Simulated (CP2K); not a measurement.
Crystal: TaSeS.

```
CELL_PARAMETERS angstrom
3.43333 0.00000 0.00000
-1.71666 2.97335 0.00000
0.00000 0.00000 6.39995
ATOMIC_POSITIONS crystal
Ta 0.00000 0.00000 0.01060
Se 0.66667 0.33333 0.74391
S 0.33333 0.66667 0.24549
```

The cell comes from a database or a generator and needn't be the stable form of this composition.

Base run:

- Program: CP2K 2026.2
- Functional: TASK
- Potentials or basis: POTENTIAL_UZH Ta GTH-SCAN-q13, Se GTH-SCAN-q6, S GTH-SCAN-q6; TZVP-MOLOPT-SCAN-GTH basis
- Density cutoff: 9184 eV
- k mesh: 9 × 9 × 4
- Occupations: fermi-dirac, width 0.05 eV
- Spin: no spin polarisation

Its results: band gap on the k mesh none (metal or under the smearing width); pressure 1.5 GPa; largest force 0.945 eV/Å.

Task: The run is repeated on the same cell with these changes: functional from TASK to r2SCAN; ngrids from 5 to 4. What comes out?

Result: Band gap on the k mesh none (metal or under the smearing width); pressure -3.1 GPa; largest force 0.667 eV/Å.

Caveats: spin-orbit coupling is left out, which moves the levels of the heavy elements; the basis of atomic orbitals isn't converged, which shifts pressures, moduli and gaps; the potentials were made for another functional, which shifts forces and pressure (some runs).

Wall-clock times with 3 atoms in the input: r2SCAN band structure, 99 s; TASK band structure, 1.7 min. They ran on one thread of Arm Neoverse V2. Launch command: `OMP_NUM_THREADS=1 cp2k.psmp -i tases_bands.inp -o tases_bands.out`. Each time covers all that its run computed. The hosts were shared with other jobs, which can slow a run.
